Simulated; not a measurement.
Crystal: EuAl2Ge2.

```
Eu Ge Al
1.0
     4.21400    0.00000    0.00000
    -2.10700    3.64943    0.00000
     0.00000    0.00000    7.32000
Eu Ge Al
1 2 2
Direct
  0.00000 0.00000 0.00000
  0.66667 0.33333 0.73160
  0.33333 0.66667 0.26840
  0.66667 0.33333 0.36170
  0.33333 0.66667 0.63830
```

| Quantity | Value |
| --- | --- |
| Program | unnamed code |
| Task | relaxation of cell and atoms |
| Functional | BLYP |
| Dispersion | D4 |
| Potentials or basis | built-in PAW |
| Cutoff | 420 eV (not typed: the program's choice for these potentials) |
| k mesh | 7 × 7 × 4 |
| Occupations | fermi-dirac, width 0.05 eV |
| Spin | collinear spin, ferromagnetic start |
| Starting moments | [7.0, 0.0, 0.0, 0.0, 0.0] μB |

At the start: volume 22.51 Å³/atom.

Task: Where does the relaxation end?

Result: It ends after 5 steps and the volume is 21.98 Å³/atom (-2.4 %); space group P-3m1 (No. 164, to 0.05 Å); moment 6.84 μB per cell.

The path:
```
step  energy change (eV)  largest force (eV/Å)  volume (Å³)
   1              0.0000                0.3355       112.57
   2             -0.0531                0.0591       109.03
   3             -0.0550                0.0166       109.93
   4             -0.0551                0.0041       109.88
   5             -0.0542                0.0042       109.88
```

Final structure:
```
Eu Ge Al
1.0
     4.22970    0.00000    0.00000
    -2.11485    3.66303    0.00000
     0.00000    0.00000    7.09203
Eu Ge Al
1 2 2
Direct
  0.00000 0.00000 0.00000
  0.66667 0.33333 0.73544
  0.33333 0.66667 0.26456
  0.66667 0.33333 0.36793
  0.33333 0.66667 0.63207
```

Caveat: the plane-wave basis is chosen anew once the cell has moved, so the energies of steps on either side of that aren't comparable; without U or exact exchange the f levels are misplaced, which can close gaps and shift moments and volumes; the PAW data sets come from PBE, with cores solved anew for the run's functional, which leaves a small shift of forces and pressure.

The BLYP+D4 cell relaxation behind this (5 atoms in its input) took 20 s of wall time on 2 threads of Intel Xeon 6975P-C (Granite Rapids), with a peak memory of 0.57 GiB. The command was `dft run input.yaml --threads 2 --pin off --max-ram 5632MiB --backend cpu --events-out ev --progress --plain --runs-dir out`. The host was shared with other jobs. The program was a development build.
